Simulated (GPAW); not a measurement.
# KMnF3 (Pm-3m) in GPAW: convergence with convergence criteria

Aim: find how far convergence criteria must go before the results for KMnF3 settle, at PBE. This setting moves, with any that are tied to it; all else stays.

Everything below comes from runs of GPAW 26.7.0. Logs are shortened: lines on timing, memory, paths and dates and some standing lists are left out, and cuts for length are marked. The log counts tension as positive stress, the text compression.

## 1. Starting point

It takes space group Pm-3m (No. 221, cubic). Conventional cell: a = 4.189 Å, b = 4.189 Å, c = 4.189 Å, α = 90.00°, β = 90.00°, γ = 90.00°. Mn (site symmetry m-3m) has 6 F at 2.09 Å as nearest neighbours. K (site symmetry m-3m) is surrounded by 12 F at 2.96 Å. F (site symmetry 4/mmm) is surrounded by 2 Mn at 2.09 Å.

## 2. With convergence criteria density=0.001 energy=0.01 eigenstates=0.0001

Input file run.py:

```python
from ase.dft.bandgap import bandgap
from ase.io import read, write
from ase.units import GPa
from gpaw import GPAW, PW

atoms = read('POSCAR')
atoms.set_initial_magnetic_moments([4.0, 0.0, 0.0, 0.0, 0.0])

calc = GPAW(mode=PW(800),
            xc='PBE',
            kpts={'size': (5, 5, 5), 'gamma': True},
            occupations={'name': 'fermi-dirac', 'width': 0.05},
            nbands=39,
            convergence={'density': 0.001, 'energy': 0.01, 'eigenstates': 0.0001},
            maxiter=100,
            txt='gpaw.txt')
atoms.calc = calc
energy = atoms.get_potential_energy()
forces = atoms.get_forces()
stress = atoms.get_stress()
calc.write('gs.gpw')
write('result.traj', atoms)
print(f'Energy: {energy:.6f} eV')
print('Forces (eV/A):')
print(forces.round(4))
print('Stress (GPa):', (stress / GPa).round(3))
print('Moments:', calc.get_magnetic_moments().round(3))
print('Fermi level:', round(calc.get_fermi_level(), 4), 'eV')
print(f'Gap: {bandgap(calc)[0]:.4f} eV, direct: {bandgap(calc, direct=True)[0]:.4f} eV')
```

Input file POSCAR:

```
KMnF3
1.0
    4.1893000000      0.0000000000      0.0000000000
    0.0000000000      4.1893000000      0.0000000000
    0.0000000000      0.0000000000      4.1893000000
Mn K F
1 1 3
Direct
    0.0000000000      0.0000000000      0.0000000000
    0.5000000000      0.5000000000      0.5000000000
    0.0000000000      0.0000000000      0.5000000000
    0.0000000000      0.5000000000      0.0000000000
    0.5000000000      0.0000000000      0.0000000000
```

Potentials or basis: GPAW PAW data sets (gpaw-data 1.2.1), pw.

On the command line:

```sh
$ OMP_NUM_THREADS=1 python run.py
```

It took 35 s on 1 thread of Arm Neoverse V2, shared host; peak memory 0.24 GiB.

Results:

| Quantity | Value |
| --- | --- |
| Free energy | -28.8835 eV |
| Pressure | 2.7 GPa |
| Band gap on the k mesh | 1.27 eV, indirect (least direct gap 2.16 eV) |
| Net moment | 5.00 μB per cell |
| Site moments | Mn +4.47; K +0.00; F +0.07 μB |

## 3. With convergence criteria default

run.py: that of step 2 with these lines changed.

```diff
@@ -13,3 +13,2 @@
             nbands=39,
-            convergence={'density': 0.001, 'energy': 0.01, 'eigenstates': 0.0001},
             maxiter=100,
```

POSCAR is that of step 2.

Potentials or basis: GPAW PAW data sets (gpaw-data 1.2.1), pw.

On the command line:

```sh
$ OMP_NUM_THREADS=1 python run.py
```

Run time: 45 s. Hardware: 1 thread of Arm Neoverse V2, shared host; peak memory 0.24 GiB.

Results (log left out):

```
Free energy            : -28.8835 eV
Pressure               : 2.7 GPa
Band gap on the k mesh : 1.27 eV, indirect (least direct gap 2.17 eV)
Net moment             : 5.00 μB per cell
Site moments           : Mn +4.47; K +0.00; F +0.07 μB
```

## 4. With convergence criteria density=1e-05 energy=1e-05

run.py: that of step 3 with these lines changed.

```diff
@@ -13,2 +13,3 @@
             nbands=39,
+            convergence={'density': 1e-05, 'energy': 1e-05},
             maxiter=100,
```

POSCAR is that of step 3.

On the command line:

```sh
$ OMP_NUM_THREADS=1 python run.py
```

It took 49 s on 1 thread of Arm Neoverse V2, shared host; peak memory 0.24 GiB.

The run converged. Its results:

| Item | Value |
| --- | --- |
| Free energy | -28.8835 eV |
| Pressure | 2.7 GPa |
| Band gap on the k mesh | 1.27 eV, indirect (least direct gap 2.17 eV) |
| Net moment | 5.00 μB per cell |
| Site moments | Mn +4.47; K +0.00; F +0.07 μB |

## 5. With convergence criteria density=1e-05 forces=0.0001

run.py: that of step 4 with these lines changed.

```diff
@@ -13,3 +13,3 @@
             nbands=39,
-            convergence={'density': 1e-05, 'energy': 1e-05},
+            convergence={'density': 1e-05, 'forces': 0.0001},
             maxiter=100,
```

POSCAR is that of step 4.

On the command line:

```sh
$ OMP_NUM_THREADS=1 python run.py
```

Run time: 52 s. Hardware: 1 thread of Arm Neoverse V2, shared host; peak memory 0.24 GiB.

The run converged. Its results:

```yaml
Free_energy: -28.8835 eV
Pressure: 2.7 GPa
Band_gap_on_the_k_mesh: 1.27 eV, indirect (least direct gap 2.17 eV)
Net_moment: 5.00 μB per cell
Site_moments: Mn +4.47; K +0.00; F +0.07 μB
```

## 6. With convergence criteria density=1e-06 energy=1e-06 eigenstates=1e-10

run.py: that of step 5 with these lines changed.

```diff
@@ -13,3 +13,3 @@
             nbands=39,
-            convergence={'density': 1e-05, 'forces': 0.0001},
+            convergence={'density': 1e-06, 'energy': 1e-06, 'eigenstates': 1e-10},
             maxiter=100,
```

POSCAR is that of step 5.

Potentials or basis: GPAW PAW data sets (gpaw-data 1.2.1), pw.

On the command line:

```sh
$ OMP_NUM_THREADS=1 python run.py
```

gpaw.txt:

```text
__  _  _
 | _ |_)|_||  |
 |__||  | ||/\| - 26.7.0

Input parameters:
  mode=PW(ecut=800.0),
  convergence={'density': 1e-06, 'energy': 1e-06, 'eigenstates': 1e-10},
  kpts=MonkhorstPack(size=(5, 5, 5), gamma=True),
  maxiter=100,
  nbands=39,
  occupations=Occupations(name='fermi-dirac', width=0.05),
  xc=XC(name='PBE')

Diagonalizing LCAO Hamiltonian
Converting LCAO to pw mode
    .---------.
   /|         |
  / |         |
 *  |         |
 |  |  K      |
 |  .---------.
 F /         /
 |/         /
 Mn---F----*

Atoms  # Å, Bohr magnetons
|   | symbol |        x |        y |        z |    initial magnetic moments |
|---|--------|----------|----------|----------|-----------------------------|
| 0 |     Mn | 0.000000 | 0.000000 | 0.000000 | ( 0.0000,  0.0000,  4.0000) |
| 1 |      K | 2.094650 | 2.094650 | 2.094650 | ( 0.0000,  0.0000,  0.0000) |
| 2 |      F | 0.000000 | 0.000000 | 2.094650 | ( 0.0000,  0.0000,  0.0000) |
| 3 |      F | 0.000000 | 2.094650 | 0.000000 | ( 0.0000,  0.0000,  0.0000) |
| 4 |      F | 2.094650 | 0.000000 | 0.000000 | ( 0.0000,  0.0000,  0.0000) |

Unit cell  # Å
| periodic |        x |        y |        z |  lengths |    angles |
|----------|----------|----------|----------|----------|-----------|
|      yes | 4.189300 | 0.000000 | 0.000000 | 4.189300 | 90.000000 |
|      yes | 0.000000 | 4.189300 | 0.000000 | 4.189300 | 90.000000 |
|      yes | 0.000000 | 0.000000 | 4.189300 | 4.189300 | 90.000000 |

Number of symmetries: 48
Symmetry operations  # r_c * U_cc + t_c -> r_c
|    | kind |            matrix            |
|----|------|------------------------------|
|  0 |  E   |  1, 0, 0,  0, 1, 0,  0, 0, 1 |
|  1 |  σ   |  1, 0, 0,  0, 1, 0,  0, 0,-1 |
|  2 |  σ   |  1, 0, 0,  0, 0, 1,  0, 1, 0 |
|  3 |  C4  |  1, 0, 0,  0, 0, 1,  0,-1, 0 |
|  4 |  C4  |  1, 0, 0,  0, 0,-1,  0, 1, 0 |
|  5 |  σ   |  1, 0, 0,  0, 0,-1,  0,-1, 0 |
|  6 |  σ   |  1, 0, 0,  0,-1, 0,  0, 0, 1 |
|  7 |  C2  |  1, 0, 0,  0,-1, 0,  0, 0,-1 |
|  8 |  σ   |  0, 1, 0,  1, 0, 0,  0, 0, 1 |
|  9 |  C2  |  0, 1, 0,  1, 0, 0,  0, 0,-1 |
| 10 |  C3  |  0, 1, 0,  0, 0, 1,  1, 0, 0 |
| 11 |  S6  |  0, 1, 0,  0, 0, 1, -1, 0, 0 |
| 12 |  S6  |  0, 1, 0,  0, 0,-1,  1, 0, 0 |
| 13 |  C3  |  0, 1, 0,  0, 0,-1, -1, 0, 0 |
| 14 |  C4  |  0, 1, 0, -1, 0, 0,  0, 0, 1 |
| 15 |  S4  |  0, 1, 0, -1, 0, 0,  0, 0,-1 |
| 16 |  C3  |  0, 0, 1,  1, 0, 0,  0, 1, 0 |
| 17 |  S6  |  0, 0, 1,  1, 0, 0,  0,-1, 0 |
| 18 |  σ   |  0, 0, 1,  0, 1, 0,  1, 0, 0 |
| 19 |  C4  |  0, 0, 1,  0, 1, 0, -1, 0, 0 |
| 20 |  C2  |  0, 0, 1,  0,-1, 0,  1, 0, 0 |
| 21 |  S4  |  0, 0, 1,  0,-1, 0, -1, 0, 0 |
| 22 |  S6  |  0, 0, 1, -1, 0, 0,  0, 1, 0 |
| 23 |  C3  |  0, 0, 1, -1, 0, 0,  0,-1, 0 |
| 24 |  S6  |  0, 0,-1,  1, 0, 0,  0, 1, 0 |
| 25 |  C3  |  0, 0,-1,  1, 0, 0,  0,-1, 0 |
| 26 |  C4  |  0, 0,-1,  0, 1, 0,  1, 0, 0 |
| 27 |  σ   |  0, 0,-1,  0, 1, 0, -1, 0, 0 |
| 28 |  S4  |  0, 0,-1,  0,-1, 0,  1, 0, 0 |
| 29 |  C2  |  0, 0,-1,  0,-1, 0, -1, 0, 0 |
| 30 |  C3  |  0, 0,-1, -1, 0, 0,  0, 1, 0 |
| 31 |  S6  |  0, 0,-1, -1, 0, 0,  0,-1, 0 |
| 32 |  C4  |  0,-1, 0,  1, 0, 0,  0, 0, 1 |
| 33 |  S4  |  0,-1, 0,  1, 0, 0,  0, 0,-1 |
| 34 |  S6  |  0,-1, 0,  0, 0, 1,  1, 0, 0 |
| 35 |  C3  |  0,-1, 0,  0, 0, 1, -1, 0, 0 |
| 36 |  C3  |  0,-1, 0,  0, 0,-1,  1, 0, 0 |
| 37 |  S6  |  0,-1, 0,  0, 0,-1, -1, 0, 0 |
| 38 |  σ   |  0,-1, 0, -1, 0, 0,  0, 0, 1 |
| 39 |  C2  |  0,-1, 0, -1, 0, 0,  0, 0,-1 |
| 40 |  σ   | -1, 0, 0,  0, 1, 0,  0, 0, 1 |
| 41 |  C2  | -1, 0, 0,  0, 1, 0,  0, 0,-1 |
| 42 |  C2  | -1, 0, 0,  0, 0, 1,  0, 1, 0 |
| 43 |  S4  | -1, 0, 0,  0, 0, 1,  0,-1, 0 |
| 44 |  S4  | -1, 0, 0,  0, 0,-1,  0, 1, 0 |
| 45 |  C2  | -1, 0, 0,  0, 0,-1,  0,-1, 0 |
| 46 |  C2  | -1, 0, 0,  0,-1, 0,  0, 0, 1 |
| 47 |  i   | -1, 0, 0,  0,-1, 0,  0, 0,-1 |

BZ-sampling:
  Number of BZ points: 125
  Number of IBZ points: 10

  Monkhorst-Pack size: [5, 5, 5]
  Monkhorst-Pack shift: [0, 0, 0]

K-points  # in reciprocal-cell coordinates
|   |                                coordinates |     weight |
[... 77 lines left out ...]
    |   3s |  2.000 |     -35.338 |    1.122 |
    |   4s |  1.000 |      -2.319 |    1.122 |
    |   3p |  6.000 |     -18.813 |    1.106 |
    |    p |        |       8.398 |    1.106 |
    |    d |        |       0.000 |    0.937 |

    Using partial waves for K as LCAO basis

  F:
    name:    Fluorine
    Z:       9.0
    valence: 7
    core:    2
    charge:  0.0  # [|e|]
    compensation charges:
      type: gauss
      rc: 0.20  # [Å]
      lmax: 2
    cutoffs:
      filter: 1.14  # [Å]
      core: 0.74  # [Å]
    projectors
    | kind |    occ | energy [eV] | rcut [Å] |
    |------|--------|-------------|----------|
    |   2s |  2.000 |     -29.898 |    0.635 |
    |   2p |  5.000 |     -11.110 |    0.635 |
    |    s |        |      -2.687 |    0.635 |
    |    p |        |      16.102 |    0.635 |
    |    d |        |       0.000 |    0.635 |

    Using partial waves for F as LCAO basis

Reference energy: -56038.583647  # eV

eigensolver:
  PPCG
  Converge bands: occupied
  niter=2

density mixing:
  MSR1-Mixer
  Pratt-step length: 0.05
  Maximum mixing coefficient: 0.75
  Old densities: 10
  SVD Regularization: 0.005
  Good broyden scale: 1.0
  Trust region scale: 1.0
  Backstep threshold: 4.0
  History deletion threshold: 6.0
  Fourier metric: weight=20.0, sigma=0.015

occupation numbers:
  Fermi-Dirac:
    width: 0.0500  # eV

poisson solver:
  ecut: 6400.0  # eV

xc functional:
  name: PBE with 2 nearest neighbor stencil

convergence criteria:
- Maximum integral of absolute [dens]ity change: 1e-06 electrons / valence electron
- Maximum [total energy] change in last 3 cyles: 1e-06 eV / valence electron
- Maximum integral of absolute [eigenst]ate change: 1e-10 eV^2 / valence electron
maximum number of iterations: 100

SCF iterations
|iter     | |      energy | eigst |  dens |  magmom |
|---------|-|-------------|-------|-------|---------|
|iter:   1| |  -29.757181 | +0.13 |       |  +4.0111|
|iter:   2| |  -29.521257 | -1.59 | -1.04 |  +4.0605|
|iter:   3| |  -28.833212 | -1.10 | -1.08 |  +4.5704|
|iter:   4| |  -28.871182 | -2.17 | -1.52 |  +4.8606|
|iter:   5| |  -28.884485 | -3.47 | -1.97 |  +4.9840|
|iter:   6| |  -28.883418 | -3.72 | -2.63 |  +5.0006|
|iter:   7| |  -28.883470 | -5.38 | -3.11 |  +5.0009|
|iter:   8| |  -28.883478 | -6.23 | -3.59 |  +5.0004|
|iter:   9| |  -28.883478c| -7.42 | -4.34 |  +5.0001|
|iter:  10| |  -28.883478c| -8.27 | -4.82 |  +5.0000|
|iter:  11| |  -28.883478c|-10.30c| -5.63 |  +5.0000|
|iter:  12| |  -28.883478c|-10.27c| -6.11c|  +5.0000|

Converged in 12 steps
Energy contributions relative to reference atoms: (reference = -56038.583647)

Energy contributions:
  Kinetic:          40.829903
  Coulomb:         -35.218659
  Zero:             -0.337463
  External:          0.000000
  Xc:              -34.157260
  Entropy:          -0.000000
  Spinorbit:         0.000000
  ----------------------------
  Free energy:     -28.883478
  Extrapolated:    -28.883478

dipole moment: (-34.115198, -34.115198, -34.115198)  # |e|*Ang

Total magnetic moment: (0.000000, 0.000000, 5.000001)

Local magnetic moments
|        x |        y |        z |
|----------|----------|----------|
| 0.000000 | 0.000000 | 4.469904 |  # Mn   0
| 0.000000 | 0.000000 | 0.000633 |  # K    1
| 0.000000 | 0.000000 | 0.065682 |  # F    2
| 0.000000 | 0.000000 | 0.065682 |  # F    3
| 0.000000 | 0.000000 | 0.065682 |  # F    4

Fermi level: 5.473
Eigenvalues  # (at kpt = [0.000, 0.000, 0.000])
| band index |      eig [eV] | occ [0-1] |      eig [eV] | occ [0-1] |
|------------|---------------|-----------|---------------|-----------|
|          0 |       -76.559 |     1.000 |       -71.489 |     1.000 |
|        ... |               |           |               |           |
|         15 |        -0.650 |     1.000 |        -0.526 |     1.000 |
|         16 |        -0.650 |     1.000 |        -0.526 |     1.000 |
|         17 |        -0.486 |     1.000 |        -0.353 |     1.000 |
|         18 |        -0.486 |     1.000 |        -0.353 |     1.000 |
|         19 |        -0.486 |     1.000 |        -0.353 |     1.000 |
|         20 |         2.137 |     1.000 |         6.428 |     0.000 |
|         21 |         2.137 |     1.000 |         6.428 |     0.000 |
|         22 |         2.137 |     1.000 |         6.428 |     0.000 |
|         23 |         2.816 |     1.000 |         6.609 |     0.000 |
|         24 |         2.816 |     1.000 |         7.233 |     0.000 |
|         25 |         6.010 |     0.000 |         7.233 |     0.000 |
|         26 |         9.882 |     0.000 |         9.912 |     0.000 |
|         27 |         9.882 |     0.000 |         9.912 |     0.000 |
|         28 |        12.125 |     0.000 |        12.299 |     0.000 |
|         29 |        12.125 |     0.000 |        12.299 |     0.000 |
|        ... |               |           |               |           |
|         38 |        20.668 |     0.000 |        21.692 |     0.000 |

Gap: 1.269 eV
Transition (v -> c):
  (s=0, k=7, n=24, [0.40, 0.40, 0.00]) -> (s=0, k=0, n=25, [0.00, 0.00, 0.00])
Direct/indirect transitions are different
Direct gap: 2.166 eV
Transition at: (s=0->1, k=7, n=24, [0.40, 0.40, 0.00])

Forces  # eV/Ang
|        x |        y |        z |
|----------|----------|----------|
|  0.00000 |  0.00000 |  0.00000 |  # Mn   0
|  0.00000 |  0.00000 |  0.00000 |  # K    1
| -0.00000 |  0.00000 | -0.00000 |  # F    2
| -0.00000 | -0.00000 |  0.00000 |  # F    3
| -0.00000 | -0.00000 | -0.00000 |  # F    4

Stress tensor  # eV/Ang^3
|         x |         y |         z |
|-----------|-----------|-----------|
| -0.016982 | -0.000000 |  0.000000 |
| -0.000000 | -0.016982 |  0.000000 |
|  0.000000 |  0.000000 | -0.016982 |

# Writing to gs.gpw (mode='')
```

It took 57 s on 1 thread of Arm Neoverse V2, shared host; peak memory 0.24 GiB.

What came out:

```
Free energy            : -28.8835 eV
Pressure               : 2.7 GPa
Band gap on the k mesh : 1.27 eV, indirect (least direct gap 2.17 eV)
Net moment             : 5.00 μB per cell
Site moments           : Mn +4.47; K +0.00; F +0.07 μB
```

## 7. Result

| convergence criteria | energy less the tightest run, at zero smearing (meV/atom) | pressure (GPa) | SCF cycles | CPU time (s) | peak memory (GiB) |
| --- | --- | --- | --- | --- | --- |
| density=0.001 energy=0.01 eigenstates=0.0001 | 0.00 | 2.66 | 7 | 35 | 0.24 |
| default | 0.00 | 2.72 | 9 | 45 | 0.24 |
| density=1e-05 energy=1e-05 | 0.00 | 2.72 | 11 | 49 | 0.24 |
| density=1e-05 forces=0.0001 | 0.00 | 2.72 | 12 | 52 | 0.24 |
| density=1e-06 energy=1e-06 eigenstates=1e-10 | 0.00 | 2.72 | 12 | 57 | 0.24 |

Against the tightest run, the energy stays within 1 meV/atom from density=0.001 energy=0.01 eigenstates=0.0001 on; the pressure stays within 0.1 GPa from density=0.001 energy=0.01 eigenstates=0.0001 on. The tightest run that finished is the yardstick and may itself not be fully converged.

Caveats: an odd mesh through Γ misses points on the zone boundary, where band edges often lie; a cell with one magnetic atom can't hold antiferromagnetic order, which such compounds often take.
